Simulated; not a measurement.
CrB2: the effect of functional

CrB2:

```
Cr B
1.0
     3.00908    0.00000    0.00000
    -1.50454    2.60594    0.00000
     0.00000    0.00000    3.11040
Cr B
1 2
Direct
  0.00000 0.00000 0.00000
  0.66667 0.33333 0.50000
  0.33333 0.66667 0.50000
```

The cell isn't the ideal one: volume scaled by 1.04.

Alike in all runs:

| Property | Result |
| --- | --- |
| Program | unnamed code |
| Task | single point |
| Potentials or basis | all-electron LAPW, scalar-relativistic |
| Basis error allowed | 0.002 eV/atom |
| k mesh | 10 × 10 × 9 |
| Occupations | fermi-dirac, width 0.05 eV |
| Spin | collinear spin, ferromagnetic start |
| Starting moments | [3.0, 0.0, 0.0] μB |

One run gave: pressure -27.0 GPa; moment 1.14 μB. Which functional did it use?
A. LDA
B. PBEsol
C. r2SCAN

A.

| functional | cutoff | pressure (GPa) | moment (μB) |
| --- | --- | --- | --- |
| LDA | 290 eV (chosen from the basis error) | -27.0 | 1.14 |
| PBEsol | 287 eV (chosen from the basis error) | -19.4 | 1.34 |
| r2SCAN | 286 eV (chosen from the basis error) | -7.8 | 2.10 |

Caveats: a cell with one magnetic atom can't hold antiferromagnetic order, which such compounds often take.

Wall time of the runs with 3 atoms in the input: LDA single point, 3.7 s; PBEsol single point, 4.1 s; r2SCAN single point, 6.5 s. They ran on 4 threads of Intel Xeon 6975P-C (Granite Rapids). Each time covers all that its run computed. The hosts were shared with other jobs. The program was a development build.
